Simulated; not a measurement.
Clean, relaxed (110) surface of BaTiO3, space group Pm-3m (No. 221) (top face towards +c; atoms held fixed, by place in the list: 1, 2, 3, 4, 5, 6, 7):

```
CELL_PARAMETERS angstrom
3.96987 0.00000 0.00000
0.00000 5.61424 0.00000
0.00000 0.00000 24.01780
ATOMIC_POSITIONS crystal
O 0.00000 0.75000 0.35390
O 0.00000 0.25000 0.35390
Ba 0.50000 0.00000 0.41234
Ti 0.00000 0.50000 0.41234
O 0.50000 0.50000 0.41234
O 0.00000 0.25000 0.47078
O 0.00000 0.75000 0.47078
Ba 0.50000 0.50000 0.52074
Ti 0.00000 0.00000 0.52072
O 0.50000 0.00000 0.53239
O 0.00000 0.75234 0.59491
O 0.00000 0.24766 0.59491
Ba 0.50000 0.00000 0.63941
Ti 0.00000 0.50000 0.64111
O 0.50000 0.50000 0.66062
```

Theory: DFT PBEsol, scalar-relativistic, plane waves, PAW. Cutoff 420 eV; k points 7×5×1 on the computed 15-atom cell (Γ-centred); Gaussian smearing, width 0.05 eV; no spin polarisation. A dipole correction removes the field between periodic images along c.

With the adsorbate the run is spin-polarised, so any moments that the slab's own atoms take up count into E_ads.

E_ads counts from the clean slab and the free adsorbate (spin-polarised where it has unpaired electrons); negative means bound. Heights count from the highest slab atom after relaxation. Δp counts per cell along +c. With the adsorbate the cell is lengthened along c to keep the vacuum.

An adsorbate (one adsorbate per 22.3 Å²) relaxed from the hollow (Ti-Ba-Ba) at (0.00, 0.83) site binds with -7.39 eV, its anchoring atom 1.09 Å over the highest slab atom; the slab's dipole changes by -0.110 e·Å and the work function by +0.61 eV.

Q: Which adsorbate is it? It is a single non-metal or semimetal atom.

A: F (atom). This is one of several that fit.

Each end is the local minimum or symmetric point that its start leads to. This ideal cut is polar: the work functions of its two faces differ by 6.4 eV. Real polar faces reconstruct or get covered, and then bind electron donors or acceptors far more weakly. The slab is only 7.0 Å thick, so the energies aren't converged with thickness.

For at least one of the starts the bottom face's work function also shifts by over 0.1 eV: the slab is too thin to screen the adsorbate, so the work functions aren't converged with thickness.

Spin polarisation was left out for BaTiO3 (a zero moment there is imposed), and a magnetic state may lie lower.

Cost: 3 runs of about 3.5 core-hours in all, on Arm Neoverse N1 (shared hosts).